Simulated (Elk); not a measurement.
# ZnSe (Stilleite) under changes of volume

One of the cells (22.757 Å³/atom); the others are scaled copies at fixed shape and fractional positions:

```
Se Zn
1.0
     0.00000    2.83380    2.83380
     2.83380    0.00000    2.83380
     2.83380    2.83380    0.00000
Se Zn
1 1
Direct
  0.75000 0.75000 0.75000
  0.00000 0.00000 0.00000
```

```yaml
Program: Elk 11.2.3 (patched build)
Functional: LDA
Potentials_or_basis: APW+lo converged
rgkmax: 10
k_mesh: 8 × 8 × 8
Occupations: fermi-dirac, width 0.05 eV
Spin: no spin polarisation
```

```csv
volume (Å³/atom),energy over the lowest point (meV/atom),gap on the mesh (eV)
21.391,0.00,1.29
21.846,0.39,1.20
22.301,4.72,1.11
22.757,12.66,1.03
23.212,23.79,0.95
23.667,?,?
24.122,54.14,0.81
```

Task: What does the run at 23.667 Å³/atom give?

Result: Energy over the lowest point 37.72 meV/atom; gap on the mesh 0.88 eV.

Worked out: A Birch-Murnaghan fit of order 3 (a polynomial in V^(-2/3)) to the other rows has its minimum at 21.58 Å³/atom with B0 = V·E''(V) = 71 GPa and B' = 4.5. It gives 37.70 meV/atom at 23.667 Å³/atom, against the run's 37.72. A straight line through the other rows of the gap, of slope -4.01 eV per unit of ln V (its deformation potential), gives 0.88 eV, against the run's 0.88.

Energies are extrapolated to zero smearing.

Caveats: some core charge leaks from the spheres.

Spin-orbit coupling on Se is left out.

Timing: 7 timed runs behind this (LDA equation of state; inputs of 2 atoms) took 72 to 89 s of wall time each (median 80 s), on 4 threads of Arm Neoverse V2. Launch command: `OMP_NUM_THREADS=4 elk`. The hosts were shared, so the times are rough.
